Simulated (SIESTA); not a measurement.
## CsH under changes of volume

One of the cells (32.401 Å³/atom); the others are scaled copies at fixed shape and fractional positions:

```
Cs H
1.0
     0.00000    3.18800    3.18800
     3.18800    0.00000    3.18800
     3.18800    3.18800    0.00000
Cs H
1 1
Direct
  0.00000 0.00000 0.00000
  0.50000 0.50000 0.50000
```

- Program: SIESTA 5.4.2
- Functional: PBEsol
- Potentials or basis: PseudoDojo 0.4 standard (PBEsol files)
- Basis: DZP (energy shift 0.003 Ry; two zetas on semicore shells; d shell added on Cs)
- Grid cutoff: 500 Ry
- Energy shift: 0.003 Ry
- k mesh: 7 × 7 × 7
- Occupations: fermi-dirac, width 0.05 eV
- Spin: no spin polarisation

```tsv
volume (Å³/atom)	energy over the lowest point (meV/atom)	pressure (GPa)	gap on the mesh (eV)
30.457	1.00	0.3	2.33
31.105	0.07	0.1	2.35
31.753	0.00	-0.1	2.38
32.401	0.69	-0.3	2.40
33.049	?	?	?
33.697	4.21	-0.6	2.44
34.345	6.96	-0.8	2.46
```

Task: What does the run at 33.049 Å³/atom give?

Result: Energy over the lowest point 2.10 meV/atom; pressure -0.4 GPa; gap on the mesh 2.42 eV.

Worked out: A Birch-Murnaghan fit of order 3 (a polynomial in V^(-2/3)) to the other rows has its minimum at 31.50 Å³/atom with B0 = V·E''(V) = 9.6 GPa (rough, since the energies scatter). It gives 2.11 meV/atom at 33.049 Å³/atom, against the run's 2.10, and -dE/dV = -0.4 GPa, against -0.4. A straight line through the other rows of the gap, of slope 1.09 eV per unit of ln V (its deformation potential), gives 2.42 eV, against the run's 2.42.

Energies are extrapolated to zero smearing.

Caveats: spin-orbit coupling is left out, which moves the levels of the heavy elements; an odd mesh through Γ misses points on the zone boundary, where band edges often lie; the basis of atomic orbitals isn't converged, which shifts pressures, moduli and gaps.

Time and hardware: 7 timed runs behind this (PBEsol single point; inputs of 2 atoms) took 19 to 23 s of wall time each (median 21 s), on one thread of Intel Xeon Platinum 8259CL (Skylake/Cascade Lake). Launch command of the longest: `siesta < CsH.fdf > CsH.out 2>&1`. The hosts were shared, so the times are rough.
